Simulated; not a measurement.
# Formation energy of LaI

Level of theory: DFT, PBE, scalar-relativistic, no spin polarisation; plane waves to 420 eV with PAW datasets, Γ-centred 10×10×4 mesh, 0.05 eV Gaussian smearing; PAW files: the program's generated set soft_2.

The chain of runs began from a cell as deposited in COD, expanded in volume.

The structure is hexagonal, space group P6_3/mmc (No. 194). The conventional cell has a = 3.977 Å, b = 3.977 Å, c = 9.713 Å, α = 90.00°, β = 90.00°, γ = 120.00°. La (site symmetry -3m) has 6 I at 3.34 Å as nearest neighbours. Around I (site symmetry -6m2) lie 6 La at 3.34 Å. (Shells end 15 % past the nearest neighbour.)

The elements were computed in their standard states with the same datasets, cutoff and functional. Total energies depend on the potentials used, so only differences within one code and one set of settings carry meaning.

Energy of the relaxed cell (4 atoms, smearing extrapolated to zero): -27530.323 eV. Elements, in eV/atom: La -6250.096, I -7512.908.

Problem. What is the formation energy?

Solution. [-27530.323 − (2 × -6250.096 + 2 × -7512.908)] / 4 = -1.08 eV/atom, or -104 kJ per mole of atoms.

The value is for 0 K, without zero-point energy. Uncorrected semilocal values for oxides, chalcogenides and halides often miss by tenths of an eV an atom. A negative value shows stability against the elements alone, not against other compounds or structures.

A formal count (La³⁺, I⁻) leaves 2 electrons a formula unit beyond the anions' closed shells. They go into the bands above the anion p states, which fits the metal found.

For elements this heavy, spin–orbit coupling would shift levels and gaps; it isn't included here.

The PBE single point behind this (4 atoms in its input) took 31 s (wall time) on 2 threads of Arm Neoverse V2, with a peak memory of 0.71 GiB. Launch command: `dft run input.yaml --threads 2 --pin off --max-ram 2662MiB --backend cpu --events-out ev --progress --plain --runs-dir out`. The host was shared with other jobs. The program was a development build.
